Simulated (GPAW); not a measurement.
# TiNi (Pm-3m) in GPAW: reference runs

Aim: a first look at TiNi with PBEsol, on the cell as given and on a disturbed one.

All numbers are computed with GPAW 26.7.0; they aren't measurements. Logs are shortened: lines on timing, memory, paths and dates and some standing lists are left out, and cuts for length are marked. The log counts tension as positive stress, the text compression.

## Step 1: Starting point

It takes space group Pm-3m (No. 221, cubic). The conventional cell has a = 2.988 Å, b = 2.988 Å, c = 2.988 Å, α = 90.00°, β = 90.00°, γ = 90.00°. Around Ni (site symmetry m-3m) lie 8 Ti at 2.59 Å. Around Ti (site symmetry m-3m) lie 8 Ni at 2.59 Å.

The cell comes from a database or a generator and needn't be the stable form of this composition.

## Step 2: Single point, PBEsol, collinear spin, ferromagnetic start

run.py

```python
from ase import Atoms
from ase.dft.bandgap import bandgap
from ase.io import write
from ase.units import Bohr, GPa
from gpaw import GPAW, PW, setup_paths
from gpaw.elf import elf_from_dft_calculation

setup_paths.insert(0, '.')

atoms = Atoms(['Ni', 'Ti'],
              cell=[[2.98806613, 0.0, 0.0],
                    [0.0, 2.98806613, 0.0],
                    [0.0, 0.0, 2.98806613]],
              scaled_positions=[[0.0, 0.0, 0.0],
                                [0.5, 0.5, 0.5]],
              pbc=True)
atoms.set_initial_magnetic_moments([1.0, 1.0])

calc = GPAW(mode=PW(600),
            xc='PBEsol',
            kpts={'size': (9, 9, 9), 'gamma': True},
            occupations={'name': 'fermi-dirac', 'width': 0.05},
            nbands=27,
            convergence={'density': 1e-05, 'energy': 1e-05},
            maxiter=150,
            txt='gpaw.txt')
atoms.calc = calc
energy = atoms.get_potential_energy()
forces = atoms.get_forces()
stress = atoms.get_stress()
calc.write('gs.gpw')
write('result.traj', atoms)
print(f'Energy: {energy:.6f} eV')
print('Forces (eV/A):')
print(forces.round(4))
print('Stress (GPa):', (stress / GPa).round(3))
print('Moments:', calc.get_magnetic_moments().round(3))
print('Fermi level:', round(calc.get_fermi_level(), 4), 'eV')
print(f'Gap: {bandgap(calc)[0]:.4f} eV, direct: {bandgap(calc, direct=True)[0]:.4f} eV')

# fields on the real-space grid
write('density.cube', atoms, data=calc.get_pseudo_density() * Bohr**3)
write('potential.cube', atoms, data=calc.get_electrostatic_potential())
write('spin.cube', atoms, data=(calc.get_pseudo_density(spin=0) - calc.get_pseudo_density(spin=1)) * Bohr**3)
write('elf.cube', atoms, data=elf_from_dft_calculation(calc).data)
```

Potentials or basis: PAW data sets generated in the run's folder for this functional, pw.

On the command line:

```sh
> gpaw-setup -f PBEsol Ni Ti
> OMP_NUM_THREADS=1 python run.py
```

gpaw.txt:

```text
__  _  _
 | _ |_)|_||  |
 |__||  | ||/\| - 26.7.0

Input parameters:
  mode=PW(ecut=600.0),
  convergence={'density': 1e-05, 'energy': 1e-05},
  kpts=MonkhorstPack(size=(9, 9, 9), gamma=True),
  maxiter=150,
  nbands=27,
  occupations=Occupations(name='fermi-dirac', width=0.05),
  xc=XC(name='PBEsol')

Diagonalizing LCAO Hamiltonian
Converting LCAO to pw mode
   .------.
  /|      |
 * |      |
 | |  Ti  |
 | .------.
 |/      /
 Ni-----*

Atoms  # Å, Bohr magnetons
|   | symbol |        x |        y |        z |    initial magnetic moments |
|---|--------|----------|----------|----------|-----------------------------|
| 0 |     Ni | 0.000000 | 0.000000 | 0.000000 | ( 0.0000,  0.0000,  1.0000) |
| 1 |     Ti | 1.494033 | 1.494033 | 1.494033 | ( 0.0000,  0.0000,  1.0000) |

Unit cell  # Å
| periodic |        x |        y |        z |  lengths |    angles |
|----------|----------|----------|----------|----------|-----------|
|      yes | 2.988066 | 0.000000 | 0.000000 | 2.988066 | 90.000000 |
|      yes | 0.000000 | 2.988066 | 0.000000 | 2.988066 | 90.000000 |
|      yes | 0.000000 | 0.000000 | 2.988066 | 2.988066 | 90.000000 |

Number of symmetries: 48
Symmetry operations  # r_c * U_cc + t_c -> r_c
|    | kind |            matrix            |
|----|------|------------------------------|
|  0 |  E   |  1, 0, 0,  0, 1, 0,  0, 0, 1 |
|  1 |  σ   |  1, 0, 0,  0, 1, 0,  0, 0,-1 |
|  2 |  σ   |  1, 0, 0,  0, 0, 1,  0, 1, 0 |
|  3 |  C4  |  1, 0, 0,  0, 0, 1,  0,-1, 0 |
|  4 |  C4  |  1, 0, 0,  0, 0,-1,  0, 1, 0 |
|  5 |  σ   |  1, 0, 0,  0, 0,-1,  0,-1, 0 |
|  6 |  σ   |  1, 0, 0,  0,-1, 0,  0, 0, 1 |
|  7 |  C2  |  1, 0, 0,  0,-1, 0,  0, 0,-1 |
|  8 |  σ   |  0, 1, 0,  1, 0, 0,  0, 0, 1 |
|  9 |  C2  |  0, 1, 0,  1, 0, 0,  0, 0,-1 |
| 10 |  C3  |  0, 1, 0,  0, 0, 1,  1, 0, 0 |
| 11 |  S6  |  0, 1, 0,  0, 0, 1, -1, 0, 0 |
| 12 |  S6  |  0, 1, 0,  0, 0,-1,  1, 0, 0 |
| 13 |  C3  |  0, 1, 0,  0, 0,-1, -1, 0, 0 |
| 14 |  C4  |  0, 1, 0, -1, 0, 0,  0, 0, 1 |
| 15 |  S4  |  0, 1, 0, -1, 0, 0,  0, 0,-1 |
| 16 |  C3  |  0, 0, 1,  1, 0, 0,  0, 1, 0 |
| 17 |  S6  |  0, 0, 1,  1, 0, 0,  0,-1, 0 |
| 18 |  σ   |  0, 0, 1,  0, 1, 0,  1, 0, 0 |
| 19 |  C4  |  0, 0, 1,  0, 1, 0, -1, 0, 0 |
| 20 |  C2  |  0, 0, 1,  0,-1, 0,  1, 0, 0 |
| 21 |  S4  |  0, 0, 1,  0,-1, 0, -1, 0, 0 |
| 22 |  S6  |  0, 0, 1, -1, 0, 0,  0, 1, 0 |
| 23 |  C3  |  0, 0, 1, -1, 0, 0,  0,-1, 0 |
| 24 |  S6  |  0, 0,-1,  1, 0, 0,  0, 1, 0 |
| 25 |  C3  |  0, 0,-1,  1, 0, 0,  0,-1, 0 |
| 26 |  C4  |  0, 0,-1,  0, 1, 0,  1, 0, 0 |
| 27 |  σ   |  0, 0,-1,  0, 1, 0, -1, 0, 0 |
| 28 |  S4  |  0, 0,-1,  0,-1, 0,  1, 0, 0 |
| 29 |  C2  |  0, 0,-1,  0,-1, 0, -1, 0, 0 |
| 30 |  C3  |  0, 0,-1, -1, 0, 0,  0, 1, 0 |
| 31 |  S6  |  0, 0,-1, -1, 0, 0,  0,-1, 0 |
| 32 |  C4  |  0,-1, 0,  1, 0, 0,  0, 0, 1 |
| 33 |  S4  |  0,-1, 0,  1, 0, 0,  0, 0,-1 |
| 34 |  S6  |  0,-1, 0,  0, 0, 1,  1, 0, 0 |
| 35 |  C3  |  0,-1, 0,  0, 0, 1, -1, 0, 0 |
| 36 |  C3  |  0,-1, 0,  0, 0,-1,  1, 0, 0 |
| 37 |  S6  |  0,-1, 0,  0, 0,-1, -1, 0, 0 |
| 38 |  σ   |  0,-1, 0, -1, 0, 0,  0, 0, 1 |
| 39 |  C2  |  0,-1, 0, -1, 0, 0,  0, 0,-1 |
| 40 |  σ   | -1, 0, 0,  0, 1, 0,  0, 0, 1 |
[... 100 lines left out ...]
    |   3d |  2.000 |      -4.275 |    1.058 |
    |    d |        |      22.937 |    1.058 |

    Using partial waves for Ti as LCAO basis

Reference energy: -64530.336478  # eV

eigensolver:
  PPCG
  Converge bands: occupied
  niter=2

density mixing:
  MSR1-Mixer
  Pratt-step length: 0.05
  Maximum mixing coefficient: 0.75
  Old densities: 10
  SVD Regularization: 0.005
  Good broyden scale: 1.0
  Trust region scale: 1.0
  Backstep threshold: 4.0
  History deletion threshold: 6.0
  Fourier metric: weight=20.0, sigma=0.015

occupation numbers:
  Fermi-Dirac:
    width: 0.0500  # eV

poisson solver:
  ecut: 4800.0  # eV

xc functional:
  name: PBEsol with 2 nearest neighbor stencil

convergence criteria:
- Maximum integral of absolute [dens]ity change: 1e-05 electrons / valence electron
- Maximum [total energy] change in last 3 cyles: 1e-05 eV / valence electron
- Maximum integral of absolute [eigenst]ate change: 4e-08 eV^2 / valence electron
maximum number of iterations: 150

SCF iterations
|iter     | |      energy | eigst |  dens |  magmom |
|---------|-|-------------|-------|-------|---------|
|iter:   1| |  -16.685292 | +0.05 |       |  +2.0042|
|iter:   2| |  -16.086889 | -2.35 | -0.92 |  +1.9304|
|iter:   3| |  -15.725059 | -2.31 | -1.03 |  +1.6698|
|iter:   4| |  -15.795583 | -2.85 | -1.31 |  +1.3323|
|iter:   5| |  -15.824049 | -3.29 | -1.45 |  +1.0567|
|iter:   6| |  -15.858406 | -3.04 | -1.71 |  +0.6479|
|iter:   7| |  -15.861066 | -4.08 | -2.03 |  +0.4560|
|iter:   8| |  -15.863932 | -4.27 | -2.24 |  +0.2518|
|iter:   9| |  -15.865028 | -4.47 | -2.57 |  +0.1659|
|iter:  10| |  -15.865248 | -4.94 | -2.77 |  +0.0843|
|iter:  11| |  -15.865333 | -5.40 | -3.16 |  +0.0192|
|iter:  12| |  -15.865341c| -6.45 | -3.40 |  -0.0051|
|iter:  13| |  -15.865343c| -7.24 | -4.09 |  +0.0004|
|iter:  14| |  -15.865343c| -7.73c| -4.63 |  +0.0007|
|iter:  15| |  -15.865343c| -8.25c| -5.06c|  +0.0003|

Converged in 15 steps
Energy contributions relative to reference atoms: (reference = -64530.336478)

Energy contributions:
  Kinetic:           8.929544
  Coulomb:          -7.906851
  Zero:              0.156950
  External:          0.000000
  Xc:              -17.030633
  Entropy:          -0.028707
  Spinorbit:         0.000000
  ----------------------------
  Free energy:     -15.879697
  Extrapolated:    -15.865343

dipole moment: (-6.172077, -6.172077, -6.172077)  # |e|*Ang

Total magnetic moment: (0.000000, 0.000000, 0.000266)

Local magnetic moments
|        x |        y |        z |
|----------|----------|----------|
| 0.000000 | 0.000000 | 0.000107 |  # Ni   0
| 0.000000 | 0.000000 | 0.000096 |  # Ti   1

Fermi level: 9.266
Eigenvalues  # (at kpt = [0.000, 0.000, 0.000])
| band index |      eig [eV] | occ [0-1] |      eig [eV] | occ [0-1] |
|------------|---------------|-----------|---------------|-----------|
|          0 |       -54.562 |     1.000 |       -54.562 |     1.000 |
|        ... |               |           |               |           |
|          5 |       -23.862 |     1.000 |       -23.862 |     1.000 |
|          6 |       -23.862 |     1.000 |       -23.862 |     1.000 |
|          7 |         1.358 |     1.000 |         1.358 |     1.000 |
|          8 |         5.311 |     1.000 |         5.311 |     1.000 |
|          9 |         5.311 |     1.000 |         5.311 |     1.000 |
|         10 |         7.245 |     1.000 |         7.246 |     1.000 |
[... 8 lines left out ...]
|         19 |        17.839 |     0.000 |        17.839 |     0.000 |
|         20 |        17.839 |     0.000 |        17.839 |     0.000 |
|        ... |               |           |               |           |
|         26 |        30.315 |     0.000 |        30.315 |     0.000 |

No gap
No difference between direct/indirect transitions

Forces  # eV/Ang
|        x |        y |        z |
|----------|----------|----------|
|  0.00000 | -0.00000 |  0.00000 |  # Ni   0
| -0.00000 | -0.00000 | -0.00000 |  # Ti   1

Stress tensor  # eV/Ang^3
|        x |        y |        z |
|----------|----------|----------|
| 0.016096 | 0.000000 | 0.000000 |
| 0.000000 | 0.016096 | 0.000000 |
| 0.000000 | 0.000000 | 0.016096 |

# Writing to gs.gpw (mode='')
```

stdout:

```text
Energy: -15.865343 eV
Forces (eV/A):
[[ 0. -0.  0.]
 [-0. -0. -0.]]
Stress (GPa): [2.579 2.579 2.579 0.    0.    0.   ]
Moments: [0. 0.]
Fermi level: 9.2658 eV
Gap: 0.0000 eV, direct: 0.0000 eV
```

Wall time 49 s (1 thread of Arm Neoverse V2, shared host); peak memory 0.17 GiB.

Results:

```yaml
Free_energy: -15.8797 eV
Pressure: -2.6 GPa
Band_gap_on_the_k_mesh: none (metal or under the smearing width)
Net_moment: 0.00 μB per cell
```

Caveat: the stock nickel data set gives pressures a few GPa off other programs.

## Step 3: Single point, PBEsol, collinear spin, ferromagnetic start (atoms moved at random, drawn with an rms of 0.05 Å)

Edit run.py of step 2 so:

```diff
@@ -3,5 +3,4 @@
 from ase.io import write
-from ase.units import Bohr, GPa
+from ase.units import GPa
 from gpaw import GPAW, PW, setup_paths
-from gpaw.elf import elf_from_dft_calculation
 
@@ -13,4 +12,4 @@
                     [0.0, 0.0, 2.98806613]],
-              scaled_positions=[[0.0, 0.0, 0.0],
-                                [0.5, 0.5, 0.5]],
+              scaled_positions=[[-0.018865, 0.00126, -0.013362],
+                                [0.501871, 0.495151, 0.509553]],
               pbc=True)
@@ -39,7 +38 @@
 print(f'Gap: {bandgap(calc)[0]:.4f} eV, direct: {bandgap(calc, direct=True)[0]:.4f} eV')
-
-# fields on the real-space grid
-write('density.cube', atoms, data=calc.get_pseudo_density() * Bohr**3)
-write('potential.cube', atoms, data=calc.get_electrostatic_potential())
-write('spin.cube', atoms, data=(calc.get_pseudo_density(spin=0) - calc.get_pseudo_density(spin=1)) * Bohr**3)
-write('elf.cube', atoms, data=elf_from_dft_calculation(calc).data)
```

Potentials or basis: PAW data sets generated in the run's folder for this functional, pw.

On the command line:

```sh
> gpaw-setup -f PBEsol Ni Ti
> OMP_NUM_THREADS=1 python run.py
```

It took 7.7 min on 1 thread of Arm Neoverse V2, shared host; peak memory 0.51 GiB.

Results (log left out):

```yaml
Free_energy: -15.8607 eV
Pressure: -2.1 GPa
Largest_force: 0.403 eV/Å
Band_gap_on_the_k_mesh: none (metal or under the smearing width)
Net_moment: 0.00 μB per cell
```

Forces in eV/Å, atoms in the order of the input:
```
Ni   0.266 -0.079  0.293
Ti  -0.266  0.079 -0.293
```

Stress tensor (GPa, compression positive):
```
-2.14 -0.03  0.13
-0.03 -2.00 -0.04
 0.13 -0.04 -2.18
```

Levels at points of the mesh, in eV from the Fermi level:
Spin up:
| k point | band 10 | band 11 | band 12 | band 13 | band 14 | band 15 | band 16 | band 17 | band 18 | band 19 |
| --- | --- | --- | --- | --- | --- | --- | --- | --- | --- | --- |
| (0.00, 0.00, 0.00) | -3.95 | -2.04 | -2.02 | -2.01 | 0.43 | 0.46 | 2.62 | 2.62 | 2.65 | 8.58 |
Spin down:
```tsv
k point	band 12	band 13	band 14	band 15	band 16	band 17
(0.00, 0.00, 0.00)	-2.02	-2.01	0.43	0.46	2.62	2.62
```

Caveat: the stock nickel data set gives pressures a few GPa off other programs.
